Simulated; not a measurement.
Input for the program (plane-wave DFT, PAW):

```yaml
crystal:
  lattice:
    - [3.2457349795, 0.0, 0.0]
    - [-1.6228674898, 2.8108889462, 0.0]
    - [0.0, 0.0, 5.3731471601]
  atoms:
    - { symbol: Li, position: [0.6666666667, 0.3333333333, 0.384206731] }
    - { symbol: Li, position: [0.3333333333, 0.6666666667, 0.615793269] }
    - { symbol: Zr, position: [0.0, 0.0, 0.0] }
    - { symbol: "N", position: [0.6666666667, 0.3333333333, 0.7769767905] }
    - { symbol: "N", position: [0.3333333333, 0.6666666667, 0.2230232095] }
basis:
  ecutwfc: 500
kpoints:
  mp_grid: { grid: [9, 9, 6] }
hamiltonian:
  xc: r2scan
scf:
  occupations: { method: gaussian, width: 0.02 }
output:
  forces: true
  stress: true
  eigenvalues: true
relax:
  adjacent_minimum: "off"
  f_tol: 0.01
  max_steps: 30
  cell: { stress_tol: 0.1, fix: [volume] }
```

Launched with
```bash
dft run input.yaml --threads 1 --pin off --max-ram 2560MiB --backend cpu --events-out ev --progress --plain --runs-dir out
```

Computed with DFT r2SCAN, scalar-relativistic, plane waves, PAW.

Part of what the program printed, abridged (iterations and final results):

```
SCF iter   1: F=—  HF=-5381.322015 eV  |F-HF|=—  |Δ(HF+E_count)|=         —  Δρ=1.04e-2  dr2=7.34e-2  dr2_τ=2.30e-1  ethr=1.77e-3  ⟨swp⟩=6.3  Hψ=5998  notcnv=0
SCF iter   2: F=—  HF=-5381.472029 eV  |F-HF|=—  |Δ(HF+E_count)|=   1.50e-1  Δρ=8.05e-3  dr2=2.83e-2  dr2_τ=6.38e-3  ethr=2.62e-4  ⟨swp⟩=2.9  Hψ=2601  notcnv=0  defer=62
SCF iter   3: F=—  HF=-5381.466680 eV  |F-HF|=—  |Δ(HF+E_count)|=   5.35e-3  Δρ=3.32e-3  dr2=3.72e-3  dr2_τ=2.27e-4  ethr=1.01e-4  ⟨swp⟩=2.0  Hψ=1815  notcnv=0  defer=62
SCF iter   4: F=—  HF=-5381.466643 eV  |F-HF|=—  |Δ(HF+E_count)|=   3.61e-5  Δρ=7.54e-4  dr2=4.49e-4  dr2_τ=2.99e-5  ethr=1.33e-5  ⟨swp⟩=2.0  Hψ=1721  notcnv=0  defer=62
SCF iter   5: F=—  HF=-5381.466569 eV  |F-HF|=—  |Δ(HF+E_count)|=   7.42e-5  Δρ=3.34e-4  dr2=8.02e-5  dr2_τ=2.50e-6  ethr=1.60e-6  ⟨swp⟩=2.2  Hψ=1347  notcnv=0  defer=62
SCF iter   6: F=—  HF=-5381.466559 eV  |F-HF|=—  |Δ(HF+E_count)|=   1.06e-5  Δρ=1.51e-4  dr2=1.46e-5  dr2_τ=5.87e-7  ethr=2.87e-7  ⟨swp⟩=1.9  Hψ=1354  notcnv=0  defer=62
SCF iter   7: F=—  HF=-5381.466557 eV  |F-HF|=—  |Δ(HF+E_count)|=   1.99e-6  Δρ=6.19e-5  dr2=2.42e-6  dr2_τ=1.72e-7  ethr=5.23e-8  ⟨swp⟩=2.0  Hψ=1610  notcnv=0  defer=62
SCF iter   8: F=—  HF=-5381.466556 eV  |F-HF|=—  |Δ(HF+E_count)|=   3.65e-7  Δρ=2.38e-5  dr2=3.69e-7  dr2_τ=6.39e-9  ethr=8.63e-9  ⟨swp⟩=2.4  Hψ=1461  notcnv=0  defer=62
SCF iter   9: F=-5381.466556 eV  HF=-5381.466556 eV  |F-HF|=6.63e-9  |Δ(HF+E_count)|=   5.64e-8  Δρ=3.56e-6  dr2=1.01e-8  dr2_τ=7.31e-11  ethr=3.57e-10  ⟨swp⟩=8.0  Hψ=4587  notcnv=0
SCF 1 converged in 9 iterations: F = -5381.466556 eV  dr2 = 1.01e-8
relax step   1: F+E_penalty+E_count = -5381.46655634 eV  Δ(F+E_penalty+E_count) = +0.000e0 eV  max|allowed force component| = 2.580e-1 eV/Å  Δτ_max = 0.0000 Å  P = +5.626 GPa  Ω = 49.021 Å³  fix = [volume]  reactions: volume +5.626 GPa (9 SCF iters, dr2 threshold 1.00e-7 eV, accepted)
Initial density: handed on by an earlier stage of this run
Initial wavefunctions: those handed on with the density
SCF iter   1: F=—  HF=-5381.471181 eV  |F-HF|=—  |Δ(HF+E_count)|=         —  Δρ=8.99e-4  dr2=1.52e-3  dr2_τ=7.33e-3  ethr=5.10e-6  ⟨swp⟩=2.0  Hψ=6031  notcnv=0
SCF iter   2: F=—  HF=-5381.470618 eV  |F-HF|=—  |Δ(HF+E_count)|=   5.64e-4  Δρ=6.90e-4  dr2=6.36e-4  dr2_τ=4.75e-5  ethr=5.10e-6  ⟨swp⟩=2.0  Hψ=1860  notcnv=0
SCF iter   3: F=—  HF=-5381.470468 eV  |F-HF|=—  |Δ(HF+E_count)|=   1.49e-4  Δρ=2.40e-4  dr2=2.46e-5  dr2_τ=5.55e-6  ethr=2.27e-6  ⟨swp⟩=2.0  Hψ=1545  notcnv=0
SCF iter   4: F=—  HF=-5381.470470 eV  |F-HF|=—  |Δ(HF+E_count)|=   1.90e-6  Δρ=1.09e-4  dr2=3.42e-6  dr2_τ=5.32e-7  ethr=8.80e-8  ⟨swp⟩=2.3  Hψ=1587  notcnv=0
SCF iter   5: F=-5381.470473 eV  HF=-5381.470473 eV  |F-HF|=1.00e-7  |Δ(HF+E_count)|=   2.78e-6  Δρ=2.14e-5  dr2=9.23e-8  dr2_τ=1.38e-8  ethr=1.79e-9  ⟨swp⟩=5.2  Hψ=5223  notcnv=0
SCF 2 converged in 5 iterations: F = -5381.470473 eV  dr2 = 9.23e-8
relax step   2: F+E_penalty+E_count = -5381.47047309 eV  Δ(F+E_penalty+E_count) = -3.917e-3 eV  max|allowed force component| = 6.409e-2 eV/Å  Δτ_max = 0.0131 Å  P = +4.827 GPa  Ω = 49.021 Å³  energy of the carried Pulay correction = -1.031e-17 eV  fix = [volume]  reactions: volume +4.827 GPa (5 SCF iters, dr2 threshold 5.00e-7 eV, accepted)
Basis set: ecut = 500 eV, 1237 PW (Γ), exchange–correlation on 96×96×160 points (64 copies of the dense FFT grid, shifted against one another)
SCF iter   1: F=—  HF=-5381.471174 eV  |F-HF|=—  |Δ(HF+E_count)|=         —  Δρ=6.13e-4  dr2=5.08e-4  dr2_τ=3.91e-4  ethr=1.80e-6  ⟨swp⟩=2.0  Hψ=6569  notcnv=0
SCF iter   2: F=—  HF=-5381.471417 eV  |F-HF|=—  |Δ(HF+E_count)|=   2.43e-4  Δρ=5.00e-4  dr2=2.74e-4  dr2_τ=2.31e-5  ethr=1.80e-6  ⟨swp⟩=2.0  Hψ=2099  notcnv=0
SCF iter   3: F=—  HF=-5381.471353 eV  |F-HF|=—  |Δ(HF+E_count)|=   6.34e-5  Δρ=1.79e-4  dr2=1.32e-5  dr2_τ=1.91e-6  ethr=9.78e-7  ⟨swp⟩=2.0  Hψ=1536  notcnv=0
SCF iter   4: F=—  HF=-5381.471355 eV  |F-HF|=—  |Δ(HF+E_count)|=   2.14e-6  Δρ=7.55e-5  dr2=1.98e-6  dr2_τ=3.88e-7  ethr=4.73e-8  ⟨swp⟩=2.1  Hψ=1613  notcnv=0
SCF iter   5: F=-5381.471356 eV  HF=-5381.471356 eV  |F-HF|=5.47e-8  |Δ(HF+E_count)|=   8.30e-7  Δρ=1.83e-5  dr2=5.73e-8  dr2_τ=5.91e-9  ethr=1.79e-9  ⟨swp⟩=5.1  Hψ=5219  notcnv=0
SCF 3 converged in 5 iterations: F = -5381.471356 eV  dr2 = 5.73e-8
relax step   3: F+E_penalty+E_count = -5381.47135626 eV  Δ(F+E_penalty+E_count) = -8.832e-4 eV  max|allowed force component| = 5.002e-2 eV/Å  Δτ_max = 0.0038 Å  P = +4.598 GPa  Ω = 49.021 Å³  fix = [volume]  reactions: volume +4.598 GPa (5 SCF iters, dr2 threshold 5.00e-7 eV, accepted)
SCF iter   1: F=—  HF=-5381.471653 eV  |F-HF|=—  |Δ(HF+E_count)|=         —  Δρ=4.35e-4  dr2=2.38e-4  dr2_τ=6.27e-5  ethr=8.41e-7  ⟨swp⟩=1.0  Hψ=5640  notcnv=0
SCF iter   2: F=—  HF=-5381.471679 eV  |F-HF|=—  |Δ(HF+E_count)|=   2.63e-5  Δρ=3.31e-4  dr2=1.14e-4  dr2_τ=9.99e-6  ethr=8.41e-7  ⟨swp⟩=2.0  Hψ=1553  notcnv=0
SCF iter   3: F=—  HF=-5381.471654 eV  |F-HF|=—  |Δ(HF+E_count)|=   2.49e-5  Δρ=1.26e-4  dr2=5.03e-6  dr2_τ=1.11e-6  ethr=4.05e-7  ⟨swp⟩=2.0  Hψ=1539  notcnv=0
SCF iter   4: F=—  HF=-5381.471656 eV  |F-HF|=—  |Δ(HF+E_count)|=   1.48e-6  Δρ=5.45e-5  dr2=6.35e-7  dr2_τ=1.58e-7  ethr=1.80e-8  ⟨swp⟩=2.0  Hψ=1607  notcnv=0
SCF iter   5: F=-5381.471656 eV  HF=-5381.471656 eV  |F-HF|=4.35e-8  |Δ(HF+E_count)|=   6.45e-7  Δρ=1.18e-5  dr2=1.98e-8  dr2_τ=5.45e-9  ethr=5.58e-10  ⟨swp⟩=5.0  Hψ=4718  notcnv=0
SCF 4 converged in 5 iterations: F = -5381.471656 eV  dr2 = 1.98e-8
relax step   4: F+E_penalty+E_count = -5381.47165637 eV  Δ(F+E_penalty+E_count) = -3.001e-4 eV  max|allowed force component| = 5.828e-3 eV/Å  Δτ_max = 0.0062 Å  P = +4.535 GPa  Ω = 49.021 Å³  energy of the carried Pulay correction = -3.438e-18 eV  fix = [volume]  reactions: volume +4.535 GPa (5 SCF iters, dr2 threshold 1.56e-7 eV, accepted)
Initial wavefunctions: pseudopotential atomic-orbital guess (no wavefunctions were taken with the density)
SCF iter   1: F=—  HF=-5381.471659 eV  |F-HF|=—  |Δ(HF+E_count)|=         —  Δρ=5.70e-5  dr2=5.10e-8  dr2_τ=7.01e-8  ethr=1.99e-8  ⟨swp⟩=3.0  Hψ=9190  notcnv=0
SCF iter   2: F=—  HF=-5381.471667 eV  |F-HF|=—  |Δ(HF+E_count)|=   7.62e-6  Δρ=2.85e-5  dr2=1.33e-8  dr2_τ=1.25e-7  ethr=1.82e-10  ⟨swp⟩=2.0  Hψ=2046  notcnv=0
SCF iter   3: F=—  HF=-5381.471669 eV  |F-HF|=—  |Δ(HF+E_count)|=   2.55e-6  Δρ=1.75e-6  dr2=2.94e-9  dr2_τ=2.12e-10  ethr=4.76e-11  ⟨swp⟩=2.0  Hψ=1984  notcnv=0
SCF iter   4: F=-5381.471669 eV  HF=-5381.471669 eV  |F-HF|=4.46e-11  |Δ(HF+E_count)|=  4.14e-10  Δρ=6.09e-7  dr2=1.67e-10  dr2_τ=3.14e-11  ethr=1.00e-12  ⟨swp⟩=3.1  Hψ=4656  notcnv=0
SCF 5 converged in 4 iterations: F = -5381.471669 eV  dr2 = 1.67e-10
SCF converged after 4 iterations
Free energy (F): -5381.471669 eV
Harris-Foulkes:  -5381.471669 eV  (|F-HF|=4.46e-11)
Internal energy: -5381.471669 eV  (E = F + TS)
E sigma→0 (E₀):  -5381.471669 eV
Fermi energy:    10.889974 eV
--- Per-component energies (eV) ---
  E_band       = -249.394669
  E_kinetic    = 646.603195
  E_local      = -1281.041830  (includes V_loc(G=0)·N_el)
  E_nonlocal   = 99.524468
  E_hartree    = 414.144339
  E_xc         = -301.121767
  E_vxc        = -417.153244  (∫ρ·V_xc dr)
  E_paw        = -3270.797850  (= ΣΔE_a)
  E_vpaw       = -149.779837  (= ΣTr[D̂ρ^β])
  E_aug_tail   = -0.000170  (compensation charges beyond the density's cutoff)
  E_vtau       = 24.164125  (kinetic-family band-sum trace: ∫τ·v_τ [+ j·A + Jᵃ·Aᵃ] dr)
  E_ewald      = -1688.558183
  E_core_change = -0.223871  (= ΣΔE_core)
  E_smearing   =  0.000000  (= −TS)
--- Forces (eV/Å), atoms counted from 1 ---
  atom   1  Li     0.00000000     0.00000000    -0.00543979
  atom   2  Li     0.00000000     0.00000000     0.00543979
  atom   3  Zr     0.00000000     0.00000000     0.00000000
  atom   4  N      0.00000000     0.00000000     0.00582501
  atom   5  N      0.00000000     0.00000000    -0.00582501
--- Stress (GPa, compression-positive) ---
        4.547325       0.000000       0.000000
        0.000000       4.547325       0.000000
        0.000000       0.000000       4.509794
  P = ⅓ Tr σ = 4.5348 GPa (45.348 kbar)
--- Band table (eV; the first three rows and the last of 62) ---
  k-point 0: bands = ["-39.6935", "-35.8358", "-35.6336", "-17.2659", "-16.6988", "-16.6988", "-4.5198", "-2.8978", "5.1264", "6.9078", "6.9078", "9.4115", "9.8051", "9.8051", "13.2180", "13.2180", "13.9849", "15.7464", "17.1296"]
  k-point 1: bands = ["-39.6935", "-35.8363", "-35.6331", "-17.2659", "-16.6988", "-16.6988", "-4.4999", "-2.9370", "5.3164", "6.9286", "6.9286", "9.0578", "9.7469", "9.7469", "13.1967", "13.1967", "14.1317", "16.0200", "17.2878"]
  k-point 2: bands = ["-39.6934", "-35.8374", "-35.6323", "-17.2657", "-16.6988", "-16.6988", "-4.4575", "-3.0170", "5.8062", "6.9721", "6.9721", "8.2871", "9.6314", "9.6314", "13.1540", "13.1540", "14.4008", "16.7364", "17.6331"]
  k-point 61: bands = ["-39.5851", "-35.7256", "-35.7256", "-17.3114", "-17.3114", "-17.0125", "-3.3444", "-3.3444", "6.5534", "6.5534", "7.0123", "7.5554", "7.7745", "7.7745", "13.9435", "14.4360", "14.4360", "16.5804", "18.5433"]
--- Relaxed structure (4 steps of the walk, 4 accepted, 1 SCFs on fresh bases) ---
  F+E_penalty+E_count = -5381.47166948 eV   max|allowed force component| = 5.825e-3 eV/Å   (the final SCF, on the basis selected at the relaxed cell)
  cell:  # Å, volume = 49.0214 Å³
    - [3.25341299, 0.0, 0.0]
    - [-1.62670649, 2.81753830, 0.0]
    - [0.0, 0.0, 5.34781595]
  atoms:
    - { symbol: Li, position: [0.66666666, 0.33333333, 0.38644962] }
    - { symbol: Li, position: [0.33333333, 0.66666666, 0.61355037] }
    - { symbol: Zr, position: [0.0, 0.0, 0.0] }
    - { symbol: N, position: [0.66666666, 0.33333333, 0.77431289] }
    - { symbol: N, position: [0.33333333, 0.66666666, 0.22568710] }
```

The relaxation met its thresholds.

The run took 18 s on 1 thread of AMD EPYC 9R14 (Zen 4), with other jobs on the host, peak memory 0.54 GiB.